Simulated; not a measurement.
**SiS2: hydrostatic pressure series**

Method: DFT r2SCAN, scalar-relativistic, plane waves, PAW. (500 eV cutoff, 6×6×6 k-mesh, Gaussian smearing of 0.02 eV, no spin polarisation)

The relaxed crystal:

```xyz
6
Lattice="-2.7770 2.7770 4.3483 2.7770 -2.7770 4.3483 2.7770 2.7770 -4.3483" Properties=species:S:1:pos:R:3 pbc="T T T"
Si    0.0000    0.0000    0.0000
Si    0.0000    2.7770    2.1742
S     1.2091    1.3885    1.0871
S    -1.3885    1.5678    3.2612
S     1.5678    1.3885    5.4354
S     4.1654    1.2091   -1.0871
```

Cell and atoms are relaxed at each pressure within the symmetry of the start, at zero temperature, so transitions that lower the symmetry aren't seen. The k-mesh given is that at zero pressure and may differ at others. a, b and c are the lengths of the cell vectors above. Gaps are generalised Kohn–Sham gaps over the whole zone.

```tsv
P (GPa)	V (Å³/atom)	V/V0	a (Å)	b (Å)	c (Å)
-2	24.31	1.088	5.980	5.980	5.980
0	22.35	1.000	5.859	5.859	5.859
2	21.01	0.940	5.791	5.791	5.791
5	19.55	0.875	5.744	5.744	5.744
10	17.99	0.805	5.689	5.689	5.689
20	16.23	0.726	5.561	5.561	5.561
40	14.25	0.638	5.345	5.345	5.345
```

**Question.** What bulk modulus and pressure derivative fit these points?

**Answer.** A third-order Birch–Murnaghan fit gives B0 = 26 GPa and B0' = 5.4.

**Question.** What does pressure do to the gap?

**Answer.** The gaps are 3.76 eV at -2 GPa, 3.53 eV at 0 GPa, 3.22 eV at 2 GPa, 2.83 eV at 5 GPa, 2.49 eV at 10 GPa, 1.89 eV at 20 GPa, 0.93 eV at 40 GPa.

Cost: 13 of the runs behind this (inputs of 6 atoms) needed 42 s to 3.1 min of wall time each (median 63 s), on 1 to 2 threads of Arm Neoverse V1 or Arm Neoverse V2. Of these: r2SCAN cell relaxation, 63 s on 2 threads. Launch command of the longest: `dft run input.yaml --threads 1 --pin off --max-ram 2560MiB --backend cpu --events-out ev --progress --plain --runs-dir out`. The hosts were shared, so the times are rough. The program was a development build.
